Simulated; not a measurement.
# SnSb: the change of pressure with volume per atom

Periodic Kohn-Sham DFT of a crystal at fixed atoms; pressure and stress are positive in compression; the energy is the free energy less that of spherical unpolarised free atoms; site moments are those in the method's own spheres, positive along +z. The results are calculated, by an electronic-structure code.

Cell of the first row (space group Fm-3m, No. 225):
```
SnSb
1.0
      0.0000     3.0024     3.0024
      3.0024     0.0000     3.0024
      3.0024     3.0024     0.0000
Sn Sb
1 1
Direct
  0.00000 0.00000 0.00000
  0.50000 0.50000 0.50000
```

Settings of every row: method all-electron PAW; functional LDA; relativity scalar; k mesh 9x9x9; filling fermi-dirac; smearing width 0.03 eV; nucleus gaussian.

Atom start moment: 0 on all atoms.

Limits: no spin-orbit coupling on heavy atoms.

| row | volume per atom (Å³) | pressure (GPa) |
| --- | --- | --- |
| 1 | 27.066 | 1.087 |
| 2 | 27.642 | -0.206 |
| 3 | 28.217 | -1.387 |
| 4 | 28.505 | -1.937 |
| 5 | 28.793 | -2.456 |
| 6 | 29.081 | -2.946 |
| 7 | 29.369 | -3.408 |
| 8 | 29.945 | ? |
| 9 | 30.521 | -4.99 |

Question: what pressure should row 8 give?

Worked fit of pressure. Take u = (V_r/V)^(2/3) − 1 with V_r = 28.649 Å³ an atom, which is twice the finite (Eulerian) strain; such expansions in the strain, on which the Birch-Murnaghan equation of state is built, carry the rest volume and the bulk modulus. The shown rows have u = 0.03862, 0.02414, 0.01018, 0.00337, -0.00334, -0.00993, -0.01641, -0.04132. Least squares give pressure = −2.1985 + 77.533 × u + 217.89 × u² − 574 × u³ GPa; a parabola predicts inner rows, each left out in turn, worse (root mean square 0.009 against 0.0024 GPa). The rows lie off it by -0.001, 0.002, 0.000, -0.002, -0.001, 0.000, 0.002, 0.000. The pressure vanishes at u = 0.0265, or V = 27.55 Å³ an atom, and there the bulk modulus at fixed shape and fractions is B = −V dP/dV = (2/3)(1 + u) dP/du = 60.1 GPa. The withheld row has u = -0.02907, so the fit gives −2.1985 + 77.533 × (-0.02907) + 217.89 × (-0.02907)² − 574 × (-0.02907)³ = -4.254 GPa.

The calculation gave -4.248 GPa. The fit lies 0.006 GPa (0.099 % of the column's range) below it; its largest miss of a shown row is 0.002 GPa.

Run times: 9 timed runs behind this (inputs of 2 atoms) needed 5.8 to 9.2 s of wall time each (median 6 s), on one thread of Arm Neoverse V2 or Intel Xeon Platinum 8488C (Sapphire Rapids). Launch command: `dft run input.yaml --threads 1 --pin off --max-ram 3072MiB --backend cpu --events-out ev --progress --plain --runs-dir out`. The hosts were shared, and the program was a development build.
